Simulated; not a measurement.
Input of a run:

Contents of input.yaml:

```yaml
crystal:
  lattice:
    - [3.798949, 0.0, 0.0]
    - [0.0, 1.806697, 2.139481]
    - [0.0, -1.806697, 2.139481]
  atoms:
    - { symbol: Ti, position: [0.0, 0.044836, 0.044836] }
    - { symbol: Si, position: [0.5, 0.556664, 0.556664] }
hamiltonian:
  xc: pbesol
  pseudopotentials: { kind: paw }
  hubbard: { sites: [{ species: Ti, l: d, u_eff: 4.0 }] }
kpoints:
  mp_grid: { grid: [7, 10, 10] }
  band_path:
    path:
      - [[0.0, 0.0, 0.0], [0.0, 0.428276372, -0.428276372], [0.0, 0.0, -0.5], [-0.5, 0.0, -0.5], [-0.5, 0.428276372, -0.428276372], [-0.5, 0.0, 0.0], [0.0, 0.0, 0.0], [0.0, -0.5, -0.5], [0.0, -0.428276372, -0.571723628], [-0.5, -0.428276372, -0.571723628], [-0.5, -0.5, -0.5], [0.0, -0.5, -0.5]]
      - [[-0.5, 0.0, 0.0], [-0.5, -0.5, -0.5]]
    npoints: 14
scf:
  occupations: { method: fermi_dirac, width: 0.05 }
  n_extra_bands: 6
output:
  forces: true
  stress: true
  eigenvalues: true
  fatbands: true
  write_density: true
  write_potential: true
  elf: true
  volumetric_format: npy
```

Potentials or basis: built-in PAW.

Run with:

```bash
$ dft run input.yaml --threads 2 --pin off --max-ram 5632MiB --backend cpu --events-out ev --progress --plain --runs-dir out
```

Q: Predict the band gap on the k mesh.

A: None (metal or under the smearing width).

Q: Predict the largest force.

A: 0.063 eV/Å.

Levels at the corners of the path, in eV from the Fermi level:
```csv
point,band 5,band 6,band 7,band 8,band 9,band 10,band 11,band 12
Γ,-11.87,-2.17,-1.85,-1.80,1.79,2.96,3.53,4.94
X,-5.67,-3.89,-2.98,-0.59,-0.02,0.34,2.97,3.51
S,-7.78,-6.51,-2.61,-1.13,2.38,2.76,3.92,4.55
R,-7.75,-4.97,-2.86,-2.25,1.47,2.25,2.63,3.39
A,-4.81,-4.48,-3.19,-2.09,1.32,2.23,2.48,4.16
Z,-10.50,-6.71,-1.53,0.67,0.76,2.27,3.67,6.82
Γ,-11.87,-2.17,-1.85,-1.80,1.79,2.96,3.53,4.94
Y,-5.56,-4.03,-1.56,-0.94,-0.16,-0.04,2.98,3.11
X1,-5.67,-3.89,-2.98,-0.59,-0.02,0.34,2.97,3.51
A1,-4.81,-4.48,-3.19,-2.09,1.32,2.23,2.48,4.16
T,-4.69,-3.35,-3.30,-3.22,2.12,2.32,2.47,3.31
Y,-5.56,-4.03,-1.56,-0.94,-0.16,-0.04,2.98,3.11
Z,-10.50,-6.71,-1.53,0.67,0.76,2.27,3.67,6.82
T,-4.69,-3.35,-3.30,-3.22,2.12,2.32,2.47,3.31
```

Caveat: U without spin polarisation on a metal has little footing; the PAW data sets come from PBE, with cores solved anew for the run's functional, which leaves a small shift of forces and pressure; the U is typed as a test and isn't derived for this compound.

Timing: the PBEsol+U band structure behind this (2 atoms in its input) took 6.8 s of wall time on 2 threads of Arm Neoverse V2, with a peak memory of 0.38 GiB. The host was shared with other jobs. The program was a development build.
